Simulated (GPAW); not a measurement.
# NiO (Fm-3m) in GPAW: a series of runs, part 2 of 2

GPAW 26.7.0.

## 4. Equation of state, BLYP+D3, collinear spin, ferromagnetic start

File run.py:

```python
import spglib
from ase import Atoms
from ase.calculators.mixing import SumCalculator
from ase.eos import EquationOfState
from ase.io import Trajectory, read
from ase.units import GPa
from dftd3.ase import DFTD3
from gpaw import GPAW, PW, setup_paths

setup_paths.insert(0, '.')

atoms = read('NiO.cif')
cell, positions, numbers = spglib.find_primitive(
    (atoms.cell[:], atoms.get_scaled_positions(), atoms.numbers), symprec=1e-4)
atoms = Atoms(numbers, cell=cell, scaled_positions=positions, pbc=True)
atoms.set_initial_magnetic_moments([1.0, 0.0])

traj = Trajectory('eos.traj', 'w')
volumes, energies = [], []
for x in [0.94, 0.96, 0.98, 1.0, 1.02, 1.04, 1.06]:
    a = atoms.copy()
    a.set_cell(atoms.cell * x**(1 / 3), scale_atoms=True)
    calc = GPAW(mode=PW(800),
                xc='BLYP',
                kpts={'size': (8, 8, 8), 'gamma': True},
                occupations={'name': 'fermi-dirac', 'width': 0.05},
                nbands=22,
                convergence={'density': 1e-05, 'energy': 1e-05},
                eigensolver='davidson',
                maxiter=150,
                txt=f'eos-{x:.2f}.txt')
    a.calc = SumCalculator([calc, DFTD3(method='blyp', damping='d3zero')])
    energies.append(a.get_potential_energy())
    volumes.append(a.get_volume())
    p = -a.get_stress()[:3].mean() / GPa
    calc.write(f'eos-{x:.2f}.gpw')
    traj.write(a)
    print(f'{x:.2f} {volumes[-1]:10.4f} A^3 {energies[-1]:14.6f} eV {p:9.3f} GPa', flush=True)

v0, e0, B = EquationOfState(volumes, energies, eos='birchmurnaghan').fit()
print(f'V0 = {v0:.4f} A^3, E0 = {e0:.6f} eV, B0 = {B / GPa:.2f} GPa')
```

File NiO.cif:

```cif
data_NiO
_cell_length_a 4.17180328
_cell_length_b 4.17180328
_cell_length_c 4.17180328
_cell_angle_alpha 90.00000000
_cell_angle_beta 90.00000000
_cell_angle_gamma 90.00000000
_space_group_name_H-M_alt 'Fm-3m'
_space_group_name_Hall '-F 4 2 3'
_space_group_IT_number 225
loop_
_space_group_symop_operation_xyz
'x,y,z'
'-x,-y,-z'
'-y,x,z'
'y,-x,-z'
'-x,-y,z'
'x,y,-z'
'y,-x,z'
'-y,x,-z'
'x,-y,-z'
'-x,y,z'
'-y,-x,-z'
'y,x,z'
'-x,y,-z'
'x,-y,z'
'y,x,-z'
'-y,-x,z'
'z,x,y'
'-z,-x,-y'
'z,-y,x'
'-z,y,-x'
'z,-x,-y'
'-z,x,y'
'z,y,-x'
'-z,-y,x'
'-z,x,-y'
'z,-x,y'
'-z,-y,-x'
'z,y,x'
'-z,-x,y'
'z,x,-y'
'-z,y,x'
'z,-y,-x'
'y,z,x'
'-y,-z,-x'
'x,z,-y'
'-x,-z,y'
'-y,z,-x'
'y,-z,x'
'-x,z,y'
'x,-z,-y'
'-y,-z,x'
'y,z,-x'
'-x,-z,-y'
'x,z,y'
'y,-z,-x'
'-y,z,x'
'x,-z,y'
'-x,z,-y'
'x,y+1/2,z+1/2'
'-x,-y+1/2,-z+1/2'
'-y,x+1/2,z+1/2'
'y,-x+1/2,-z+1/2'
[... 63 lines left out ...]
'-z+1/2,y,-x+1/2'
'z+1/2,-x,-y+1/2'
'-z+1/2,x,y+1/2'
'z+1/2,y,-x+1/2'
'-z+1/2,-y,x+1/2'
'-z+1/2,x,-y+1/2'
'z+1/2,-x,y+1/2'
'-z+1/2,-y,-x+1/2'
'z+1/2,y,x+1/2'
'-z+1/2,-x,y+1/2'
'z+1/2,x,-y+1/2'
'-z+1/2,y,x+1/2'
'z+1/2,-y,-x+1/2'
'y+1/2,z,x+1/2'
'-y+1/2,-z,-x+1/2'
'x+1/2,z,-y+1/2'
'-x+1/2,-z,y+1/2'
'-y+1/2,z,-x+1/2'
'y+1/2,-z,x+1/2'
'-x+1/2,z,y+1/2'
'x+1/2,-z,-y+1/2'
'-y+1/2,-z,x+1/2'
'y+1/2,z,-x+1/2'
'-x+1/2,-z,-y+1/2'
'x+1/2,z,y+1/2'
'y+1/2,-z,-x+1/2'
'-y+1/2,z,x+1/2'
'x+1/2,-z,y+1/2'
'-x+1/2,z,-y+1/2'
'x+1/2,y+1/2,z'
'-x+1/2,-y+1/2,-z'
'-y+1/2,x+1/2,z'
'y+1/2,-x+1/2,-z'
'-x+1/2,-y+1/2,z'
'x+1/2,y+1/2,-z'
'y+1/2,-x+1/2,z'
'-y+1/2,x+1/2,-z'
'x+1/2,-y+1/2,-z'
'-x+1/2,y+1/2,z'
'-y+1/2,-x+1/2,-z'
'y+1/2,x+1/2,z'
'-x+1/2,y+1/2,-z'
'x+1/2,-y+1/2,z'
'y+1/2,x+1/2,-z'
'-y+1/2,-x+1/2,z'
'z+1/2,x+1/2,y'
'-z+1/2,-x+1/2,-y'
'z+1/2,-y+1/2,x'
'-z+1/2,y+1/2,-x'
'z+1/2,-x+1/2,-y'
'-z+1/2,x+1/2,y'
'z+1/2,y+1/2,-x'
'-z+1/2,-y+1/2,x'
'-z+1/2,x+1/2,-y'
'z+1/2,-x+1/2,y'
'-z+1/2,-y+1/2,-x'
'z+1/2,y+1/2,x'
'-z+1/2,-x+1/2,y'
'z+1/2,x+1/2,-y'
'-z+1/2,y+1/2,x'
'z+1/2,-y+1/2,-x'
'y+1/2,z+1/2,x'
'-y+1/2,-z+1/2,-x'
'x+1/2,z+1/2,-y'
'-x+1/2,-z+1/2,y'
'-y+1/2,z+1/2,-x'
'y+1/2,-z+1/2,x'
'-x+1/2,z+1/2,y'
'x+1/2,-z+1/2,-y'
'-y+1/2,-z+1/2,x'
'y+1/2,z+1/2,-x'
'-x+1/2,-z+1/2,-y'
'x+1/2,z+1/2,y'
'y+1/2,-z+1/2,-x'
'-y+1/2,z+1/2,x'
'x+1/2,-z+1/2,y'
'-x+1/2,z+1/2,-y'
loop_
_atom_site_label
_atom_site_type_symbol
_atom_site_symmetry_multiplicity
_atom_site_Wyckoff_symbol
_atom_site_fract_x
_atom_site_fract_y
_atom_site_fract_z
_atom_site_occupancy
Ni1 Ni 4 a 0.0000000000 0.0000000000 0.0000000000 1
O1 O 4 b 0.5000000000 0.0000000000 0.0000000000 1
```

Potentials or basis: PAW data sets generated in the run's folder for this functional, pw.

On the command line:

```bash
> gpaw-setup -f BLYP Ni O
> OMP_NUM_THREADS=1 python run.py
```

Log:

```text
__  _  _
 | _ |_)|_||  |
 |__||  | ||/\| - 26.7.0

Input parameters:
  mode=PW(ecut=800.0),
  convergence={'density': 1e-05, 'energy': 1e-05},
  eigensolver=Davidson(niter=2),
  kpts=MonkhorstPack(size=(8, 8, 8), gamma=True),
  maxiter=150,
  nbands=22,
  occupations=Occupations(name='fermi-dirac', width=0.05),
  xc=XC(name='BLYP')

Diagonalizing LCAO Hamiltonian
Converting LCAO to pw mode

              O

       Ni

Atoms  # Å, Bohr magnetons
|   | symbol |        x |        y |        z |    initial magnetic moments |
|---|--------|----------|----------|----------|-----------------------------|
| 0 |     Ni | 0.000000 | 0.000000 | 0.000000 | ( 0.0000,  0.0000,  1.0000) |
| 1 |      O | 2.043320 | 2.043320 | 2.043320 | ( 0.0000,  0.0000,  0.0000) |

Unit cell  # Å
| periodic |        x |        y |        z |  lengths |    angles |
|----------|----------|----------|----------|----------|-----------|
|      yes | 0.000000 | 2.043320 | 2.043320 | 2.889691 | 60.000000 |
|      yes | 2.043320 | 0.000000 | 2.043320 | 2.889691 | 60.000000 |
|      yes | 2.043320 | 2.043320 | 0.000000 | 2.889691 | 60.000000 |

Number of symmetries: 48
Symmetry operations  # r_c * U_cc + t_c -> r_c
|    | kind |            matrix            |
|----|------|------------------------------|
|  0 |  σ   |  1, 0, 0,  1, 0,-1,  1,-1, 0 |
|  1 |  C2  |  1, 0, 0,  1,-1, 0,  1, 0,-1 |
|  2 |  E   |  1, 0, 0,  0, 1, 0,  0, 0, 1 |
|  3 |  σ   |  1, 0, 0,  0, 0, 1,  0, 1, 0 |
|  4 |  C4  |  1, 0,-1,  1, 0, 0,  1,-1, 0 |
|  5 |  S6  |  1, 0,-1,  1,-1, 0,  1, 0, 0 |
|  6 |  σ   |  1, 0,-1,  0, 1,-1,  0, 0,-1 |
|  7 |  C3  |  1, 0,-1,  0, 0,-1,  0, 1,-1 |
|  8 |  S6  |  1,-1, 0,  1, 0, 0,  1, 0,-1 |
|  9 |  C4  |  1,-1, 0,  1, 0,-1,  1, 0, 0 |
| 10 |  C3  |  1,-1, 0,  0,-1, 1,  0,-1, 0 |
| 11 |  σ   |  1,-1, 0,  0,-1, 0,  0,-1, 1 |
| 12 |  σ   |  0, 1, 0,  1, 0, 0,  0, 0, 1 |
| 13 |  C4  |  0, 1, 0,  0, 1,-1, -1, 1, 0 |
| 14 |  C3  |  0, 1, 0,  0, 0, 1,  1, 0, 0 |
| 15 |  S6  |  0, 1, 0, -1, 1, 0,  0, 1,-1 |
| 16 |  C2  |  0, 1,-1,  1, 0,-1,  0, 0,-1 |
| 17 |  σ   |  0, 1,-1,  0, 1, 0, -1, 1, 0 |
| 18 |  S4  |  0, 1,-1,  0, 0,-1,  1, 0,-1 |
| 19 |  C4  |  0, 1,-1, -1, 1, 0,  0, 1, 0 |
| 20 |  C3  |  0, 0, 1,  1, 0, 0,  0, 1, 0 |
[... 136 lines left out ...]
  SVD Regularization: 0.005
  Good broyden scale: 1.0
  Trust region scale: 1.0
  Backstep threshold: 4.0
  History deletion threshold: 6.0
  Fourier metric: weight=20.0, sigma=0.015

occupation numbers:
  Fermi-Dirac:
    width: 0.0500  # eV

poisson solver:
  ecut: 6400.0  # eV

xc functional:
  name: BLYP with 2 nearest neighbor stencil

convergence criteria:
- Maximum integral of absolute [dens]ity change: 1e-05 electrons / valence electron
- Maximum [total energy] change in last 3 cyles: 1e-05 eV / valence electron
- Maximum integral of absolute [eigenst]ate change: 4e-08 eV^2 / valence electron
maximum number of iterations: 150

SCF iterations
|iter     | |      energy | eigst |  dens |  magmom |
|---------|-|-------------|-------|-------|---------|
|iter:   1| |  -12.613720 | +0.18 |       |  +1.0004|
|iter:   2| |  -12.481025 | -1.07 | -1.08 |  +0.9907|
|iter:   3| |  -12.124784 | -1.95 | -1.12 |  +0.8531|
|iter:   4| |  -12.166365 | -2.78 | -1.69 |  +0.8228|
|iter:   5| |  -12.125505 | -3.61 | -1.73 |  +0.8119|
|iter:   6| |  -12.132516 | -4.08 | -2.15 |  +0.8016|
|iter:   7| |  -12.133338 | -5.36 | -2.60 |  +0.8244|
|iter:   8| |  -12.075179 | -2.34 | -2.58 |  +2.1702|
|iter:   9| |  -12.139001 | -2.55 | -1.73 |  +0.9506|
|iter:  10| |  -12.137740 | -3.62 | -2.63 |  +1.3629|
|iter:  11| |  -12.142500 | -4.04 | -2.53 |  +1.1330|
|iter:  12| |  -12.142521 | -5.44 | -3.14 |  +1.1326|
|iter:  13| |  -12.142732 | -5.48 | -3.44 |  +1.1724|
|iter:  14| |  -12.142713c| -7.07 | -3.93 |  +1.1630|
|iter:  15| |  -12.142723c| -7.68c| -4.32 |  +1.1665|
|iter:  16| |  -12.142721c| -9.07c| -4.90 |  +1.1658|
|iter:  17| |  -12.142722c| -9.61c| -5.48c|  +1.1661|

Converged in 17 steps
Energy contributions relative to reference atoms: (reference = -43420.516240)

Energy contributions:
  Kinetic:          35.244761
  Coulomb:         -29.486448
  Zero:              0.158006
  External:          0.000000
  Xc:              -18.053183
  Entropy:          -0.011715
  Spinorbit:         0.000000
  ----------------------------
  Free energy:     -12.148579
  Extrapolated:    -12.142722

dipole moment: (-8.198476, -8.198476, -8.198476)  # |e|*Ang

Total magnetic moment: (0.000000, 0.000000, 1.166074)

Local magnetic moments
|        x |        y |        z |
|----------|----------|----------|
| 0.000000 | 0.000000 | 0.996657 |  # Ni   0
| 0.000000 | 0.000000 | 0.125240 |  # O    1

Fermi level: 9.602
Eigenvalues  # (at kpt = [0.000, 0.000, 0.000])
| band index |      eig [eV] | occ [0-1] |      eig [eV] | occ [0-1] |
|------------|---------------|-----------|---------------|-----------|
|          0 |       -54.846 |     1.000 |       -53.640 |     1.000 |
|        ... |               |           |               |           |
|          4 |         5.932 |     1.000 |         6.225 |     1.000 |
|          5 |         5.932 |     1.000 |         6.225 |     1.000 |
|          6 |         5.932 |     1.000 |         6.225 |     1.000 |
|          7 |         6.781 |     1.000 |         7.414 |     1.000 |
|          8 |         6.781 |     1.000 |         7.414 |     1.000 |
|          9 |         6.875 |     1.000 |         7.414 |     1.000 |
[... 8 lines left out ...]
|         18 |        32.501 |     0.000 |        32.795 |     0.000 |
|         19 |        32.501 |     0.000 |        32.795 |     0.000 |
|        ... |               |           |               |           |
|         21 |        36.146 |     0.000 |        36.614 |     0.000 |

No gap
No difference between direct/indirect transitions

Stress tensor  # eV/Ang^3
|         x |         y |         z |
|-----------|-----------|-----------|
| -0.179040 |  0.000000 |  0.000000 |
|  0.000000 | -0.179040 | -0.000000 |
|  0.000000 | -0.000000 | -0.179040 |

# Writing to eos-0.94.gpw (mode='')
```

Results:

| Item | Value |
| --- | --- |
| Equilibrium volume | 9.54 Å³/atom (rough: see the caveat) |
| Bulk modulus | 262 GPa (rough) |

Energy against volume, from the lowest point:
```
volume (Å³/atom)  energy (meV/atom)
           8.531              78.98
           8.713              55.35
           8.894              34.02
           9.076              17.52
           9.257               6.77
           9.439               1.16
           9.620               0.00
```

Caveat: the fit is doubtful: noisy points or a state that changes with volume.

## 5. Equation of state, RPBE+D4, collinear spin, ferromagnetic start

Edit run.py of step 4 so:

```diff
@@ -6,6 +6,4 @@
 from ase.units import GPa
-from dftd3.ase import DFTD3
-from gpaw import GPAW, PW, setup_paths
-
-setup_paths.insert(0, '.')
+from dftd4.ase import DFTD4
+from gpaw import GPAW, PW
 
@@ -23,3 +21,3 @@
     calc = GPAW(mode=PW(800),
-                xc='BLYP',
+                xc='RPBE',
                 kpts={'size': (8, 8, 8), 'gamma': True},
@@ -28,6 +26,5 @@
                 convergence={'density': 1e-05, 'energy': 1e-05},
-                eigensolver='davidson',
                 maxiter=150,
                 txt=f'eos-{x:.2f}.txt')
-    a.calc = SumCalculator([calc, DFTD3(method='blyp', damping='d3zero')])
+    a.calc = SumCalculator([calc, DFTD4(method='rpbe')])
     energies.append(a.get_potential_energy())
```

NiO.cif is that of step 4.

Potentials or basis: the program's PAW data sets (release 1.2.1) made for this functional, pw.

On the command line:

```bash
> OMP_NUM_THREADS=1 python run.py
```

It converged, with:

| Property | Result |
| --- | --- |
| Equilibrium volume | 9.21 Å³/atom (rough: see the caveat) |
| Bulk modulus | 440 GPa (rough) |

Energy against volume, from the lowest point:
```csv
volume (Å³/atom),energy (meV/atom)
8.531,64.23
8.713,38.59
8.894,19.82
9.076,7.33
9.257,0.00
9.439,17.03
9.620,28.37
```

Caveat: the energies scatter about the fit; the fit is doubtful: noisy points or a state that changes with volume.

## 6. Against experiment

Step 3. Against the measured gap of NiO, 4.3 eV (quoted in “Local correlations, non-local screening, multiplets, and band formation in NiO”, 2012, arxiv:1210.6675), the calculated 0.00 eV is off by -4.30 eV. So large a miss can be the level of theory's own, or it may mean another phase, state or a wrong row. The value is that of PBE, without temperature or zero-point motion. Semilocal functionals fall short of measured gaps as a rule. The run's magnetic order (collinear spin, ferromagnetic start) needn't be the measured crystal's.
